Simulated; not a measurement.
A relaxation computed with an electronic-structure code, from input to last step.

```yaml
crystal:
  lattice:
    - [5.2018980748, -1.807134124, 0.0245570561]
    - [5.2018980748, 1.807134124, 0.0245570561]
    - [-1.8083460961, 0.0, 5.8079786192]
  atoms:
    - { symbol: Ni, position: [0.0, 0.0, 0.0], spin: 1.43 }
    - { symbol: C, position: [0.7667271983, 0.7667271983, 0.2126624461] }
    - { symbol: C, position: [0.2332728017, 0.2332728017, 0.7873375539] }
    - { symbol: S, position: [0.6192884694, 0.6192884694, 0.2627530794] }
    - { symbol: S, position: [0.3807115306, 0.3807115306, 0.7372469206] }
    - { symbol: "N", position: [0.8695792937, 0.8695792937, 0.1698356638] }
    - { symbol: "N", position: [0.1304207063, 0.1304207063, 0.8301643362] }
basis:
  ecutwfc: 420
kpoints:
  mp_grid: { grid: [10, 10, 6] }
hamiltonian:
  xc: pbe
  dispersion: d3bj
scf:
  occupations: { method: gaussian, width: 0.02 }
output:
  forces: true
  stress: true
  eigenvalues: true
  populations: true
magnetization:
  spin_polarized: true
relax:
  adjacent_minimum: "off"
  f_tol: 0.02
  max_steps: 70
  cell: { stress_tol: 0.1 }
```

```bash
dft run input.yaml --threads 2 --pin off --max-ram 5120MiB --backend cpu --events-out ev --progress --plain --runs-dir out
```

The calculation used an electronic-structure code, DFT PBE+D3(BJ), scalar-relativistic, plane waves, PAW.

Of 5 frames 5 are shown, positions in Å and forces in eV/Å; the SCF threshold varies from step to step. Steps run on the plane waves of an earlier cell, with a Pulay correction in the pressure. The basis is chosen afresh for the last frame, the zero of the energies, and can be on the way; energy and pressure step there, also at an unchanged geometry.

```xyz
7
Lattice="5.2019 -1.8071 0.0246 5.2019 1.8071 0.0246 -1.8083 0.0000 5.8080" Properties=species:S:1:pos:R:3:forces:R:3 pbc="T T T" step=1 free_energy_over_end_meV_per_atom=0.06 pressure_GPa=-0.11
Ni    0.0000    0.0000    0.0000    0.0000    0.0000    0.0000
C     7.5923    0.0000    1.2728   -0.0220    0.0000    0.0310
C     1.0031    0.0000    4.5843    0.0220    0.0000   -0.0310
S     5.9678    0.0000    1.5565    0.0260    0.0000   -0.0160
S     2.6276    0.0000    4.3006   -0.0260    0.0000    0.0160
N     8.7398    0.0000    1.0291   -0.0200    0.0000   -0.0140
N    -0.1444    0.0000    4.8280    0.0200    0.0000    0.0140
7
Lattice="5.1984 -1.8048 0.0277 5.1984 1.8048 0.0277 -1.8035 0.0000 5.8022" Properties=species:S:1:pos:R:3:forces:R:3 pbc="T T T" step=2 free_energy_over_end_meV_per_atom=-0.04 pressure_GPa=-0.04
Ni    0.0000    0.0000    0.0000    0.0000    0.0000    0.0000
C     7.5851    0.0000    1.2797   -0.0140    0.0000    0.0260
C     1.0081    0.0000    4.5780    0.0140    0.0000   -0.0260
S     5.9610    0.0000    1.5629    0.0160    0.0000   -0.0200
S     2.6322    0.0000    4.2948   -0.0160    0.0000    0.0200
N     8.7324    0.0000    1.0353   -0.0110    0.0000   -0.0200
N    -0.1391    0.0000    4.8224    0.0110    0.0000    0.0200
7
Lattice="5.1981 -1.8037 0.0327 5.1981 1.8037 0.0327 -1.7979 0.0000 5.8017" Properties=species:S:1:pos:R:3:forces:R:3 pbc="T T T" step=3 free_energy_over_end_meV_per_atom=-0.07 pressure_GPa=0.03
Ni    0.0000    0.0000    0.0000    0.0000    0.0000    0.0000
C     7.5827    0.0000    1.2867    0.0000    0.0000    0.0210
C     1.0156    0.0000    4.5804    0.0000    0.0000   -0.0210
S     5.9587    0.0000    1.5675    0.0000    0.0000   -0.0070
S     2.6395    0.0000    4.2996    0.0000    0.0000    0.0070
N     8.7300    0.0000    1.0427   -0.0030    0.0000   -0.0160
N    -0.1317    0.0000    4.8244    0.0030    0.0000    0.0160
7
Lattice="5.1985 -1.8034 0.0389 5.1985 1.8034 0.0389 -1.7911 0.0000 5.8008" Properties=species:S:1:pos:R:3:forces:R:3 pbc="T T T" step=4 free_energy_over_end_meV_per_atom=-0.08 pressure_GPa=0.04
Ni    0.0000    0.0000    0.0000    0.0000    0.0000    0.0000
C     7.5816    0.0000    1.2964    0.0100    0.0000    0.0120
C     1.0243    0.0000    4.5822   -0.0100    0.0000   -0.0120
S     5.9575    0.0000    1.5744   -0.0110    0.0000    0.0010
S     2.6484    0.0000    4.3042    0.0110    0.0000   -0.0010
N     8.7289    0.0000    1.0524    0.0010    0.0000   -0.0120
N    -0.1230    0.0000    4.8262   -0.0010    0.0000    0.0120
7
Lattice="5.1985 -1.8034 0.0389 5.1985 1.8034 0.0389 -1.7911 0.0000 5.8008" Properties=species:S:1:pos:R:3:forces:R:3 pbc="T T T" step=5 free_energy_over_end_meV_per_atom=0.00 pressure_GPa=0.03
Ni    0.0000    0.0000    0.0000    0.0000    0.0000    0.0000
C     7.5816    0.0000    1.2964    0.0100    0.0000    0.0120
C     1.0243    0.0000    4.5822   -0.0100    0.0000   -0.0120
S     5.9575    0.0000    1.5744   -0.0110    0.0000    0.0010
S     2.6484    0.0000    4.3042    0.0110    0.0000   -0.0010
N     8.7289    0.0000    1.0524    0.0010    0.0000   -0.0120
N    -0.1230    0.0000    4.8262   -0.0010    0.0000    0.0120
```

The run took 2.7 min on 2 threads of Arm Neoverse V2 (shared host), peak memory 1.1 GiB.

The cell holds one magnetic atom, so it can only be ferromagnetic; an antiferromagnetic order may lie lower. An atom lies near a switch of its D3 coefficient C6 between reference coordination numbers, so the dispersion energy changes steeply there and can make or shift the minimum.